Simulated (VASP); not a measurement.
Crystal: HfS2.

```
CELL_PARAMETERS angstrom
3.63966 0.00000 0.00000
-1.81983 3.15204 0.00000
0.00000 0.00000 6.05556
ATOMIC_POSITIONS crystal
Hf 0.00000 0.00000 0.00000
S 0.33333 0.66667 0.23605
S 0.66667 0.33333 0.76395
```

The cell is a database's computed one.

Base run:

```yaml
Program: VASP 6.6.1
Functional: PBE
Potentials_or_basis: VASP PAW PBE potentials, release 64 (Hf_pv, S)
Cutoff: 520 eV
k_mesh: 8 × 8 × 5
Occupations: gaussian, width 0.012 eV
Spin: no spin polarisation
```

Its results: band gap on the k mesh 1.22 eV, indirect (least direct gap 1.93 eV); pressure 1.3 GPa; largest force 0.149 eV/Å.

Question: The run is repeated on the same cell with these changes: functional from PBE to LAK; occupations from gaussian, width 0.012 eV to fermi-dirac, width 0.05 eV. What comes out?

Answer: Band gap on the k mesh 1.77 eV, indirect (least direct gap 2.51 eV); pressure 2.0 GPa; largest force 0.153 eV/Å.

Caveats: spin-orbit coupling is left out, which moves the levels of the heavy elements; an odd mesh through Γ misses points on the zone boundary, where band edges often lie (some runs); this functional lacks dispersion, which binds the layers, so the pressure and a relaxed spacing across them are unreliable (some runs); the PAW data sets were made with another functional, which shifts forces and pressure a little (some runs).

Wall-clock times with 3 atoms in the input: PBE single point, 20 s; LAK band structure, 3.7 min. They ran on one MPI rank of Intel Xeon 6975P-C (Granite Rapids). Launch command: `mpirun -np 1 vasp_std > vasp.out`. The times give a sense of scale, and aren't a controlled comparison. The hosts were shared with other jobs, which can slow a run.
